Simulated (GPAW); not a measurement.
# TaRu: relaxation of cell and atoms with PBEsol

Crystal: TaRu.

```
Ta Ru
1.0
     3.05300    0.00000    0.00000
     0.00000    3.05300    0.00000
     0.00000    0.00000    3.38900
Ta Ru
1 1
Direct
  0.50000 0.50000 0.50000
  0.00000 0.00000 0.00000
```

| Quantity | Value |
| --- | --- |
| Program | GPAW 26.7.0 |
| Task | relaxation of cell and atoms |
| Functional | PBEsol |
| Potentials or basis | PAW data sets generated in the run's folder for this functional |
| Cutoff | 600 eV |
| Basis | pw |
| k mesh | 6 × 6 × 6 |
| Occupations | fermi-dirac, width 0.05 eV |
| Spin | no spin polarisation |
| Target pressure | 5 GPa |
| Maxiter | 150 |
| Optimizer | BFGS |
| Fmax | 0.02 eV/Å |
| Max steps | 60 |
| Target pressure | 5 GPa |
| Convergence | density=1e-05 forces=0.0001 |

| Item | Value |
| --- | --- |
| Relaxed volume | 15.21 Å³/atom |
| Relaxed cell | a = 3.012 Å, b = 3.012 Å, c = 3.352 Å, α = 90.00°, β = 90.00°, γ = 90.00° |
| Space group after relaxing (to 0.05 Å) | P4/mmm (No. 123) |
| Energy change on relaxing (the enthalpy is what falls) | -1.3 meV/atom |
| Ionic steps | 5 |
| Pressure after relaxing | 5.0 GPa |
| Band gap on the k mesh | none (metal or under the smearing width) |

Stress tensor (GPa, compression positive):
```
4.86 0.00 0.00
0.00 4.86 0.00
0.00 0.00 5.14
```

Step by step:
```csv
step,energy change (eV),largest force (eV/Å),pressure (GPa),volume (Å³)
1,0.0000,0.0000,-5.34,31.59
2,-0.0108,0.0000,0.38,30.91
3,-0.0016,0.0000,5.23,30.39
4,-0.0024,0.0000,5.01,30.41
5,-0.0026,0.0000,4.95,30.42
```

Final structure:
```
CELL_PARAMETERS angstrom
3.01212 0.00000 0.00000
0.00000 3.01212 0.00000
0.00000 0.00000 3.35239
ATOMIC_POSITIONS crystal
Ta 0.50000 0.50000 0.50000
Ru 0.00000 0.00000 0.00000
```

Levels at points of the mesh, in eV from the Fermi level:
```csv
k point,band 11,band 12,band 13,band 14,band 15,band 16,band 17,band 18
"(0.00, 0.00, 0.00)",-5.95,-2.51,-2.51,-1.59,0.38,1.81,4.50,4.64
"(0.00, 0.00, 0.50)",-4.18,-2.71,-1.93,-1.93,-0.90,0.00,0.82,0.82
"(0.50, 0.00, 0.00)",-3.84,-2.74,-2.22,-2.11,-1.31,-0.75,0.45,1.74
"(0.50, 0.00, 0.50)",-3.65,-3.63,-0.98,0.54,0.61,0.71,1.06,4.43
"(0.50, 0.50, 0.00)",-4.80,-4.80,0.21,1.15,1.48,1.48,3.10,4.88
"(0.50, 0.50, 0.50)",-3.55,-3.39,-2.67,-2.67,-0.46,0.25,3.89,5.40
```

Wall time 49 s on 1 thread of Intel(R) Xeon(R) 6975P-C (Granite Rapids), with other jobs on the host, peak memory 0.26 GiB.

Caveat: the real-space grid changes only in steps as the cell moves. Spin-orbit coupling is left out, which matters for the levels of Ta.
